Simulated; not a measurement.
The system is TiH.

```
Ti H
1.0
     2.94749    0.00000    0.00000
     0.00000    2.94749    0.00000
     0.00000    0.00000    4.56814
Ti H
2 2
Cartesian
  0.0000 1.4737 0.0000
  1.4737 0.0000 2.2841
  0.0000 0.0000 3.4261
  0.0000 0.0000 1.1420
```

The cell comes from a database or a generator and needn't be the stable form of this composition.

Program: an electronic-structure code. Alike in all runs: task single point; level HSE06 form with a typed share of exact exchange; potentials or basis built-in PAW; no spin polarisation; cell as given; k mesh 5 × 5 × 3; cutoff (eV) 420; smearing fermi-dirac 0.05 eV; the mesh is coarse, so values aren't converged.

Problem. Order these runs on this cell by their pressure, lowest first.
A. share of exact exchange 0.4
B. share of exact exchange 0.1
C. share of exact exchange 0.25

Solution. A (-4.4 GPa), C (-2.6 GPa), B (-0.5 GPa).

Caveats: all runs use coarse meshes; the PAW data sets come from PBE, with cores solved anew for the run's functional, which leaves a small shift of forces and pressure; the thresholds are loose for stress.

Timing: 3 timed runs behind this (inputs of 4 atoms) took 9.2 to 13 s of wall time each, on 2 threads of Arm Neoverse V1 or Intel Xeon 6975P-C (Granite Rapids). The hosts were shared with other jobs. The program was a development build.
